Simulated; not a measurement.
InHg, DFT, PBE, all-electron LAPW, scalar-relativistic, run on 1 thread of Arm Neoverse V1 on a shared host.

The cell is COD entry 2106113, as deposited and not checked against the literature; nothing was relaxed. The listed cell was then made from it by scaling, straining or moving an atom.

Command: `dft run input.yaml --threads 1 --pin off --max-ram 2048MiB --backend cpu --events-out ev --progress --plain --runs-dir out`

```yaml
crystal:
  lattice:
    - [1.7740146224, 1.0242278198, 4.3598705218]
    - [-1.7740146224, 1.0242278198, 4.3598705218]
    - [0.0, -2.0484556397, 4.3598705218]
  atoms:
    - { symbol: In, position: [0.5, 0.5, 0.5] }
    - { symbol: Hg, position: [0.0, 0.0, 0.0] }
kpoints:
  mp_grid: { grid: [11, 11, 11] }
scf:
  occupations: { method: fermi_dirac, width: 0.05 }
hamiltonian:
  xc: pbe
  pseudopotentials: { kind: all_electron, lapw: { basis_error: 0.001 } }
output:
  forces: true
  stress: true
  eigenvalues: true
```

Task: How large is the problem that the program sets up?

Result: 146 irreducible k-points, 383 plane waves at Γ, 33 bands.

Task: About how long does it take, and how much memory does it use?

Result: 49 s of wall time for 8 SCF iterations, with a peak of 0.66 GiB. Times on shared machines scatter by tens of per cent.

Task: And the same cell and mesh by frozen-core PAW, asked for forces, stress, eigenvalues, efg, on the same hardware?

Result: 10 s, peak memory 0.48 GiB.
